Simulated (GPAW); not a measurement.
The system is LiHg.

```
Hg Li
1.0
     3.28700    0.00000    0.00000
     0.00000    3.28700    0.00000
     0.00000    0.00000    3.28700
Hg Li
1 1
Direct
  0.50000 0.50000 0.50000
  0.00000 0.00000 0.00000
```

| Quantity | Value |
| --- | --- |
| Program | GPAW 26.7.0 |
| Task | relaxation of cell and atoms |
| Functional | revPBE |
| Potentials or basis | the program's PAW data sets (release 1.2.1) made for this functional |
| Cutoff | 800 eV |
| Basis | pw |
| k mesh | 8 × 8 × 8 |
| Occupations | fermi-dirac, width 0.05 eV |
| Spin | no spin polarisation |

At the start: pressure 3.9 GPa; volume 17.76 Å³/atom.

Task: Where does the relaxation end?

Result: Over 4 steps the energy falls by 25.0 meV/atom and the volume is 19.93 Å³/atom (+12.3 %); space group Pm-3m (No. 221, to 0.05 Å).

Step by step:
| step | energy change (eV) | largest force (eV/Å) | pressure (GPa) | volume (Å³) |
| --- | --- | --- | --- | --- |
| 1 | 0.0000 | 0.0000 | 3.93 | 35.51 |
| 2 | -0.0077 | 0.0000 | 3.52 | 35.85 |
| 3 | -0.0486 | 0.0000 | 0.55 | 39.15 |
| 4 | -0.0500 | 0.0000 | 0.03 | 39.87 |

Final structure:
```cif
data_structure
_symmetry_space_group_name_H-M 'P 1'
_symmetry_Int_Tables_number 1
_cell_length_a 3.4161
_cell_length_b 3.4161
_cell_length_c 3.4161
_cell_angle_alpha 90.000
_cell_angle_beta 90.000
_cell_angle_gamma 90.000
_cell_volume 39.87
loop_
_atom_site_label
_atom_site_type_symbol
_atom_site_fract_x
_atom_site_fract_y
_atom_site_fract_z
_atom_site_occupancy
Hg1 Hg 0.50000 0.50000 0.50000 1
Li1 Li 0.00000 0.00000 0.00000 1
```

Caveat: the real-space grid changes only in steps as the cell moves.

The revPBE cell relaxation behind this (2 atoms in its input) took 79 s of wall time on one thread of Arm Neoverse V1. The host was shared with other jobs.
